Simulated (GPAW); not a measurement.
# TiPbO3 (Pm-3m) in GPAW: single point with PBE

Aim: the single point of TiPbO3 with PBE.

Everything below comes from runs of GPAW 26.7.0. Logs are shortened: lines on timing, memory, paths and dates and some standing lists are left out, and cuts for length are marked. The log counts tension as positive stress, the text compression.

## Step 1: Starting point

Symmetry: Pm-3m, No. 221, cubic system. The conventional cell has a = 3.969 Å, b = 3.969 Å, c = 3.969 Å, α = 90.00°, β = 90.00°, γ = 90.00°. Pb (site symmetry m-3m) is surrounded by 12 O at 2.81 Å. Ti (site symmetry m-3m) is surrounded by 6 O at 1.98 Å. Around O (site symmetry 4/mmm) lie 2 Ti at 1.98 Å.

Measurements of this composition are mostly on another form, of space group No. 99.

## Step 2: Single point, PBE

File run.py:

```python
from ase.dft.bandgap import bandgap
from ase.io import read, write
from ase.units import GPa
from gpaw import GPAW, PW

atoms = read('POSCAR')

calc = GPAW(mode=PW(600),
            xc='PBE',
            kpts={'size': (6, 6, 6), 'gamma': True},
            occupations={'name': 'fermi-dirac', 'width': 0.05},
            nbands=38,
            maxiter=120,
            txt='gpaw.txt')
atoms.calc = calc
energy = atoms.get_potential_energy()
forces = atoms.get_forces()
stress = atoms.get_stress()
calc.write('gs.gpw')
write('result.traj', atoms)
print(f'Energy: {energy:.6f} eV')
print('Forces (eV/A):')
print(forces.round(4))
print('Stress (GPa):', (stress / GPa).round(3))
print('Fermi level:', round(calc.get_fermi_level(), 4), 'eV')
print(f'Gap: {bandgap(calc)[0]:.4f} eV, direct: {bandgap(calc, direct=True)[0]:.4f} eV')
```

File POSCAR:

```
TiPbO3
1.0
    3.9690490000      0.0000000000      0.0000000000
    0.0000000000      3.9690490000      0.0000000000
    0.0000000000      0.0000000000      3.9690490000
Pb Ti O
1 1 3
Direct
    0.0000000000      0.0000000000      0.0000000000
    0.5000000000      0.5000000000      0.5000000000
    0.0000000000      0.5000000000      0.5000000000
    0.5000000000      0.5000000000      0.0000000000
    0.5000000000      0.0000000000      0.5000000000
```

Potentials or basis: GPAW PAW data sets (gpaw-data 1.2.1), pw.

Started as:

```console
$ OMP_NUM_THREADS=1 python run.py
```

gpaw.txt:

```text
__  _  _
 | _ |_)|_||  |
 |__||  | ||/\| - 26.7.0

Input parameters:
  mode=PW(ecut=600.0),
  kpts=MonkhorstPack(size=(6, 6, 6), gamma=True),
  maxiter=120,
  nbands=38,
  occupations=Occupations(name='fermi-dirac', width=0.05),
  xc=XC(name='PBE')

Diagonalizing LCAO Hamiltonian
Converting LCAO to pw mode
   .---------.
  /|         |
 * |         |
 |O|   Ti    |
 | |  O      |
 | .---------.
 |/    O    /
 Pb--------*

Atoms  # Å, Bohr magnetons
|   | symbol |        x |        y |        z |    initial magnetic moments |
|---|--------|----------|----------|----------|-----------------------------|
| 0 |     Pb | 0.000000 | 0.000000 | 0.000000 | ( 0.0000,  0.0000,  0.0000) |
| 1 |     Ti | 1.984525 | 1.984525 | 1.984525 | ( 0.0000,  0.0000,  0.0000) |
| 2 |      O | 0.000000 | 1.984525 | 1.984525 | ( 0.0000,  0.0000,  0.0000) |
| 3 |      O | 1.984525 | 1.984525 | 0.000000 | ( 0.0000,  0.0000,  0.0000) |
| 4 |      O | 1.984525 | 0.000000 | 1.984525 | ( 0.0000,  0.0000,  0.0000) |

Unit cell  # Å
| periodic |        x |        y |        z |  lengths |    angles |
|----------|----------|----------|----------|----------|-----------|
|      yes | 3.969049 | 0.000000 | 0.000000 | 3.969049 | 90.000000 |
|      yes | 0.000000 | 3.969049 | 0.000000 | 3.969049 | 90.000000 |
|      yes | 0.000000 | 0.000000 | 3.969049 | 3.969049 | 90.000000 |

Number of symmetries: 48
Symmetry operations  # r_c * U_cc + t_c -> r_c
|    | kind |            matrix            |
|----|------|------------------------------|
|  0 |  E   |  1, 0, 0,  0, 1, 0,  0, 0, 1 |
|  1 |  σ   |  1, 0, 0,  0, 1, 0,  0, 0,-1 |
|  2 |  σ   |  1, 0, 0,  0, 0, 1,  0, 1, 0 |
|  3 |  C4  |  1, 0, 0,  0, 0, 1,  0,-1, 0 |
|  4 |  C4  |  1, 0, 0,  0, 0,-1,  0, 1, 0 |
|  5 |  σ   |  1, 0, 0,  0, 0,-1,  0,-1, 0 |
|  6 |  σ   |  1, 0, 0,  0,-1, 0,  0, 0, 1 |
|  7 |  C2  |  1, 0, 0,  0,-1, 0,  0, 0,-1 |
|  8 |  σ   |  0, 1, 0,  1, 0, 0,  0, 0, 1 |
|  9 |  C2  |  0, 1, 0,  1, 0, 0,  0, 0,-1 |
| 10 |  C3  |  0, 1, 0,  0, 0, 1,  1, 0, 0 |
| 11 |  S6  |  0, 1, 0,  0, 0, 1, -1, 0, 0 |
| 12 |  S6  |  0, 1, 0,  0, 0,-1,  1, 0, 0 |
| 13 |  C3  |  0, 1, 0,  0, 0,-1, -1, 0, 0 |
| 14 |  C4  |  0, 1, 0, -1, 0, 0,  0, 0, 1 |
| 15 |  S4  |  0, 1, 0, -1, 0, 0,  0, 0,-1 |
| 16 |  C3  |  0, 0, 1,  1, 0, 0,  0, 1, 0 |
| 17 |  S6  |  0, 0, 1,  1, 0, 0,  0,-1, 0 |
| 18 |  σ   |  0, 0, 1,  0, 1, 0,  1, 0, 0 |
| 19 |  C4  |  0, 0, 1,  0, 1, 0, -1, 0, 0 |
| 20 |  C2  |  0, 0, 1,  0,-1, 0,  1, 0, 0 |
| 21 |  S4  |  0, 0, 1,  0,-1, 0, -1, 0, 0 |
| 22 |  S6  |  0, 0, 1, -1, 0, 0,  0, 1, 0 |
| 23 |  C3  |  0, 0, 1, -1, 0, 0,  0,-1, 0 |
| 24 |  S6  |  0, 0,-1,  1, 0, 0,  0, 1, 0 |
| 25 |  C3  |  0, 0,-1,  1, 0, 0,  0,-1, 0 |
| 26 |  C4  |  0, 0,-1,  0, 1, 0,  1, 0, 0 |
| 27 |  σ   |  0, 0,-1,  0, 1, 0, -1, 0, 0 |
| 28 |  S4  |  0, 0,-1,  0,-1, 0,  1, 0, 0 |
| 29 |  C2  |  0, 0,-1,  0,-1, 0, -1, 0, 0 |
| 30 |  C3  |  0, 0,-1, -1, 0, 0,  0, 1, 0 |
| 31 |  S6  |  0, 0,-1, -1, 0, 0,  0,-1, 0 |
| 32 |  C4  |  0,-1, 0,  1, 0, 0,  0, 0, 1 |
| 33 |  S4  |  0,-1, 0,  1, 0, 0,  0, 0,-1 |
| 34 |  S6  |  0,-1, 0,  0, 0, 1,  1, 0, 0 |
| 35 |  C3  |  0,-1, 0,  0, 0, 1, -1, 0, 0 |
| 36 |  C3  |  0,-1, 0,  0, 0,-1,  1, 0, 0 |
| 37 |  S6  |  0,-1, 0,  0, 0,-1, -1, 0, 0 |
| 38 |  σ   |  0,-1, 0, -1, 0, 0,  0, 0, 1 |
| 39 |  C2  |  0,-1, 0, -1, 0, 0,  0, 0,-1 |
| 40 |  σ   | -1, 0, 0,  0, 1, 0,  0, 0, 1 |
| 41 |  C2  | -1, 0, 0,  0, 1, 0,  0, 0,-1 |
| 42 |  C2  | -1, 0, 0,  0, 0, 1,  0, 1, 0 |
| 43 |  S4  | -1, 0, 0,  0, 0, 1,  0,-1, 0 |
| 44 |  S4  | -1, 0, 0,  0, 0,-1,  0, 1, 0 |
| 45 |  C2  | -1, 0, 0,  0, 0,-1,  0,-1, 0 |
| 46 |  C2  | -1, 0, 0,  0,-1, 0,  0, 0, 1 |
| 47 |  i   | -1, 0, 0,  0,-1, 0,  0, 0,-1 |

BZ-sampling:
  Number of BZ points: 216
  Number of IBZ points: 20

  Monkhorst-Pack size: [6, 6, 6]
  Monkhorst-Pack shift: [0.08333333333333333, 0.08333333333333333, 0.08333333333333333]

K-points  # in reciprocal-cell coordinates
|     |                                coordinates |     weight |
|-----|--------------------------------------------|------------|
|   0 | (  0.00000000,   0.00000000,   0.00000000) | 0.00462963 |
|   1 | (  0.16666667,   0.00000000,   0.00000000) | 0.02777778 |
|   2 | (  0.16666667,   0.16666667,   0.00000000) | 0.05555556 |
|   3 | (  0.16666667,   0.16666667,   0.16666667) | 0.03703704 |
|   4 | (  0.33333333,   0.00000000,   0.00000000) | 0.02777778 |
|   5 | (  0.33333333,   0.16666667,   0.00000000) | 0.11111111 |
|   6 | (  0.33333333,   0.16666667,   0.16666667) | 0.11111111 |
|   7 | (  0.33333333,   0.33333333,   0.00000000) | 0.05555556 |
|   8 | (  0.33333333,   0.33333333,   0.16666667) | 0.11111111 |
|   9 | (  0.33333333,   0.33333333,   0.33333333) | 0.03703704 |
| ... |                                            |            |
|  19 | (  0.50000000,   0.50000000,   0.50000000) | 0.00462963 |

Plane wave coefficients: 2176
Cutoff: 600.0 eV

Spin-components: 1 (collinear spins)
Bands:           38
Projectors:      27
Spin-degeneracy: 2
Datatype:        complex128

Parallelization:
  kpt:    1
  domain: 1
  band:   1

Density:
  Valence electrons: 44.0
  Components: 1
  Grid points: [24 24 24]
  Charge: 0.0  # |e|

Potential:
  Grid points: [24 24 24]

species:
  Pb:
    name:    Lead
    Z:       82.0
    valence: 14
    core:    68
    charge:  0.0  # [|e|]
    compensation charges:
      type: gauss
      rc: 0.38  # [Å]
      lmax: 2
    cutoffs:
      filter: 2.36  # [Å]
      core: 2.43  # [Å]
    projectors
    | kind |    occ | energy [eV] | rcut [Å] |
    |------|--------|-------------|----------|
    |   6s |  2.000 |     -11.969 |    1.259 |
    |   6p |  2.000 |      -3.506 |    1.275 |
    |   5d | 10.000 |     -21.211 |    1.217 |
    |    s |        |      15.243 |    1.259 |
    |    p |        |      23.705 |    1.275 |
    |    d |        |       6.001 |    1.217 |

    Using partial waves for Pb as LCAO basis

  Ti:
    name:    Titanium
    Z:       22.0
    valence: 12
    core:    10
    charge:  0.0  # [|e|]
    compensation charges:
      type: gauss
      rc: 0.38  # [Å]
      lmax: 2
    cutoffs:
      filter: 2.23  # [Å]
      core: 1.02  # [Å]
    projectors
    | kind |    occ | energy [eV] | rcut [Å] |
    |------|--------|-------------|----------|
    |   3s |  2.000 |     -62.623 |    1.270 |
    |   4s |  2.000 |      -4.466 |    1.270 |
    |   3p |  6.000 |     -38.862 |    1.058 |
    |   4p |  0.000 |      -1.466 |    1.058 |
    |   3d |  2.000 |      -4.258 |    1.058 |
    |    d |        |      22.953 |    1.058 |

    Using partial waves for Ti as LCAO basis

  O:
    name:    Oxygen
    Z:       8.0
    valence: 6
    core:    2
    charge:  0.0  # [|e|]
    compensation charges:
      type: gauss
      rc: 0.21  # [Å]
      lmax: 2
    cutoffs:
      filter: 1.17  # [Å]
      core: 0.83  # [Å]
    projectors
    | kind |    occ | energy [eV] | rcut [Å] |
    |------|--------|-------------|----------|
    |   2s |  2.000 |     -23.961 |    0.688 |
    |   2p |  4.000 |      -9.029 |    0.598 |
    |    s |        |       3.251 |    0.688 |
    |    p |        |      18.182 |    0.598 |
    |    d |        |       0.000 |    0.619 |

    Using partial waves for O as LCAO basis

Reference energy: -596621.034549  # eV

eigensolver:
  PPCG
  Converge bands: occupied
  niter=2

density mixing:
  MSR1-Mixer
  Pratt-step length: 0.05
  Maximum mixing coefficient: 0.75
  Old densities: 10
  SVD Regularization: 0.005
  Good broyden scale: 1.0
  Trust region scale: 1.0
  Backstep threshold: 4.0
  History deletion threshold: 6.0
  Fourier metric: weight=20.0, sigma=0.015

occupation numbers:
  Fermi-Dirac:
    width: 0.0500  # eV

poisson solver:
  ecut: 4800.0  # eV

xc functional:
  name: PBE with 2 nearest neighbor stencil

convergence criteria:
- Maximum [total energy] change in last 3 cyles: 0.0005 eV / valence electron
- Maximum integral of absolute [dens]ity change: 0.0001 electrons / valence electron
- Maximum integral of absolute [eigenst]ate change: 4e-08 eV^2 / valence electron
maximum number of iterations: 120

SCF iterations
|iter     | |      energy | eigst |  dens |
|---------|-|-------------|-------|-------|
|iter:   1| |  -43.757560 | -0.07 |       |
|iter:   2| |  -41.651372 | -1.53 | -0.86 |
|iter:   3| |  -37.470701 | -0.82 | -0.93 |
|iter:   4| |  -37.248199 | -2.16 | -1.43 |
|iter:   5| |  -37.164630 | -2.83 | -1.60 |
|iter:   6| |  -37.164075 | -3.54 | -1.95 |
|iter:   7| |  -37.164414c| -4.94 | -2.71 |
|iter:   8| |  -37.164465c| -5.38 | -3.13 |
|iter:   9| |  -37.164463c| -6.73 | -3.94 |
|iter:  10| |  -37.164463c| -8.05c| -4.55c|

Converged in 10 steps
Energy contributions relative to reference atoms: (reference = -596621.034549)

Energy contributions:
  Kinetic:          44.629974
  Coulomb:         -49.682726
  Zero:              0.535006
  External:          0.000000
  Xc:              -32.646717
  Entropy:          -0.000000
  Spinorbit:         0.000000
  ----------------------------
  Free energy:     -37.164463
  Extrapolated:    -37.164463

dipole moment: (-27.926187, -27.926187, -27.926187)  # |e|*Ang

Fermi level: 7.677
Eigenvalues  # (at kpt = [0.000, 0.000, 0.000])
| band index |      eig [eV] | occ [0-2] |
|------------|---------------|-----------|
|          0 |       -50.013 |     2.000 |
|        ... |               |           |
|         14 |         3.097 |     2.000 |
|         15 |         3.097 |     2.000 |
|         16 |         5.454 |     2.000 |
|         17 |         5.454 |     2.000 |
|         18 |         5.454 |     2.000 |
|         19 |         5.925 |     2.000 |
[... 8 lines left out ...]
|         28 |        14.244 |     0.000 |
|         29 |        14.244 |     0.000 |
|        ... |               |           |
|         37 |        25.890 |     0.000 |

Gap: 1.640 eV
Transition (v -> c):
  (s=0, k=10, n=21, [0.50, 0.00, 0.00]) -> (s=0, k=0, n=22, [0.00, 0.00, 0.00])
Direct/indirect transitions are different
Direct gap: 1.646 eV
Transition at: (s=0, k=10, n=21, [0.50, 0.00, 0.00])

Forces  # eV/Ang
|        x |        y |        z |
|----------|----------|----------|
|  0.00000 |  0.00000 |  0.00000 |  # Pb   0
|  0.00000 |  0.00000 |  0.00000 |  # Ti   1
|  0.00000 | -0.00000 | -0.00000 |  # O    2
|  0.00000 |  0.00000 | -0.00000 |  # O    3
| -0.00000 |  0.00000 |  0.00000 |  # O    4

Stress tensor  # eV/Ang^3
|        x |        y |        z |
|----------|----------|----------|
| 0.027635 | 0.000000 | 0.000000 |
| 0.000000 | 0.027635 | 0.000000 |
| 0.000000 | 0.000000 | 0.027635 |

# Writing to gs.gpw (mode='')
```

Wall time 59 s (1 thread of Intel Xeon Platinum 8259CL at 2.50GHz (Skylake/Cascade Lake), shared host); peak memory 0.19 GiB.

What came out:

```yaml
Free_energy: -37.1645 eV
Pressure: -4.4 GPa
Band_gap_on_the_k_mesh: 1.64 eV, indirect (least direct gap 1.65 eV)
```

Levels at points of the mesh, in eV from the valence-band top:
| k point | band 19 | band 20 | band 21 | band 22 | band 23 | band 24 | band 25 | band 26 |
| --- | --- | --- | --- | --- | --- | --- | --- | --- |
| (0.00, 0.00, 0.00) | -1.45 | -0.98 | -0.98 | -0.98 | 1.64 | 1.64 | 1.64 | 3.70 |
| (0.50, 0.00, 0.00) | -1.68 | -0.95 | -0.95 | 0.00 | 1.65 | 2.71 | 3.25 | 3.25 |
| (0.50, 0.50, 0.00) | -2.59 | -2.08 | -1.50 | -0.31 | 3.27 | 3.27 | 3.92 | 4.63 |
| (0.50, 0.50, 0.50) | -4.31 | -0.36 | -0.36 | -0.36 | 3.58 | 3.58 | 3.58 | 6.59 |

Caveat: the cutoff is short for stress and forces, so pressures can be off by a GPa or more; spin-orbit coupling is left out, which as a rule narrows the gap of such compounds by several tenths of an eV. A k mesh can miss the band edges.
